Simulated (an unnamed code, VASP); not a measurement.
# Si2Ru in VASP and in the unnamed code

```
CELL_PARAMETERS angstrom
2.86066 0.00000 0.00000
0.00000 2.86066 0.00000
0.00000 0.00000 5.24399
ATOMIC_POSITIONS crystal
Ru 0.00000 0.00000 0.00000
Si 0.50000 0.50000 0.27949
Si 0.50000 0.50000 0.72051
```

Change from the starting cell: volume scaled by 0.98.

Alike in both runs: task single point; functional r2SCAN; k mesh 9 × 9 × 5; occupations fermi-dirac, width 0.05 eV; no spin polarisation.

|  | VASP | unnamed code |
| --- | --- | --- |
| version | VASP 6.6.1 | unnamed code |
| potentials or method | VASP PAW PBE potentials, release 64 (Ru_pv, Si) | unnamed-code PAW |
| plane-wave cutoff (eV) | 520 | 500 |
| valence electrons in the cell | 22 | 24 |

The unnamed code gave:

| Quantity | Value |
| --- | --- |
| gap on the k mesh at the Fermi level (eV) | none |
| pressure (GPa) | -0.9 |
| largest component of the traceless stress (GPa) | 0.11 |
| rms of the force components (eV/Å) | 0.057 |

Question: Which values does VASP return?

Answer: gap on the k mesh at the Fermi level (eV): none; pressure (GPa): -0.5; largest component of the traceless stress (GPa): 0.34; rms of the force components (eV/Å): 0.037.

Atom by atom the forces differ by 0.020 eV/Å (rms over components). A gap of «none» marks a metal or a gap that the smearing closes. With one functional, cell and mesh, what is left measures potentials, basis and numerics. The two sets of potentials don't hold the same shells in valence.

Caveats: the PAW data sets were made with another functional, which shifts forces and pressure a little (VASP); the PAW data sets come from PBE, with cores solved anew for the run's functional, which leaves a small shift of forces and pressure (unnamed code).

Time and hardware:

|  | VASP | unnamed code |
| --- | --- | --- |
| wall time | not given | 3.6 s |
| run on | 1 core | 1 thread |
| processor | Intel Xeon Platinum 8488C (Sapphire Rapids) | Intel Xeon at 2.3 GHz |
| launch command | `mpirun -np 1 vasp_std > vasp.out` | `dft run input.yaml --threads 1 --pin off --max-ram 3584MiB --backend cpu --events-out ev --progress --plain --runs-dir out` |

Each time is that of a single run on a shared host, so it is rough. A run may also have computed things that aren't shown. The unnamed code was a development build.
